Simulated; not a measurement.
# CuTe: the cost of one run

Method: DFT PBE+U (U = 8 eV, J = 0.5 eV on Cu d), plane waves, PAW.

## Step 1: The system as given

Symmetry: Pmmn, No. 59, orthorhombic system. The conventional cell has a = 3.100 Å, b = 4.020 Å, c = 6.860 Å, α = 90.00°, β = 90.00°, γ = 90.00°. Cu (site symmetry mm2) is surrounded by 4 Te at 2.54 to 2.73 Å and 4 Cu at 2.63 Å. Te (site symmetry mm2) is surrounded by 4 Cu at 2.54 to 2.73 Å.

Structure file:

```cif
data_structure
_symmetry_space_group_name_H-M 'Pmmn:1'
_symmetry_Int_Tables_number 59
_cell_length_a 3.1000
_cell_length_b 4.0200
_cell_length_c 6.8600
_cell_angle_alpha 90.000
_cell_angle_beta 90.000
_cell_angle_gamma 90.000
_cell_volume 85.49
loop_
_atom_site_label
_atom_site_type_symbol
_atom_site_symmetry_multiplicity
_atom_site_Wyckoff_symbol
_atom_site_fract_x
_atom_site_fract_y
_atom_site_fract_z
_atom_site_occupancy
Cu1 Cu 2 b 0.00000 0.50000 0.44900 1
Te1 Te 2 a 0.00000 0.00000 0.22300 1
```

Magnetic order typed: antiferromagnetic, doubled cell 0 1/2 0.

## Step 2: From atoms, symmetry kept, no search

Contents of input.yaml:

```yaml
crystal:
  lattice:
    - [3.09999976, 0.0, 0.0]
    - [0.0, 8.03999938, 0.0]
    - [0.0, 0.0, 6.85999947]
  atoms:
    - { symbol: Cu, position: [0.0, 0.25, 0.449], spin: 1.0 }
    - { symbol: Cu, position: [0.5, 0.0, 0.551], spin: 1.0 }
    - { symbol: Te, position: [0.0, 0.0, 0.223] }
    - { symbol: Te, position: [0.5, 0.25, 0.777] }
    - { symbol: Cu, position: [0.0, 0.75, 0.449], spin: -1.0 }
    - { symbol: Cu, position: [0.5, 0.5, 0.551], spin: -1.0 }
    - { symbol: Te, position: [0.0, 0.5, 0.223] }
    - { symbol: Te, position: [0.5, 0.75, 0.777] }
basis:
  ecutwfc: 420
  ecutrho_ratio: 4
kpoints:
  mp_grid: { grid: [6, 3, 3] }
hamiltonian:
  xc: pbe
  hubbard:
    sites:
      - { site: 0, l: d, u: 8.0, j: 0.5 }
      - { site: 1, l: d, u: 8.0, j: 0.5 }
      - { site: 4, l: d, u: 8.0, j: 0.5 }
      - { site: 5, l: d, u: 8.0, j: 0.5 }
scf:
  occupations: { method: gaussian, width: 0.05 }
  lower_state_search: "off"
  max_iter: 150
output:
  forces: true
  stress: true
  eigenvalues: true
  populations: true
  hubbard:
    sites:
      - { site: 0, l: d }
      - { site: 1, l: d }
      - { site: 4, l: d }
      - { site: 5, l: d }
magnetization:
  spin_polarized: true
```

Command:

```bash
$ dft run input.yaml --threads 4 --pin off --max-ram 6144MiB --backend cpu --events-out ev --progress --plain --runs-dir out
```

What time and memory should one allow on 4 threads of Arm Neoverse V2, shared host?

About 8.5 s, with a peak of 0.95 GiB.
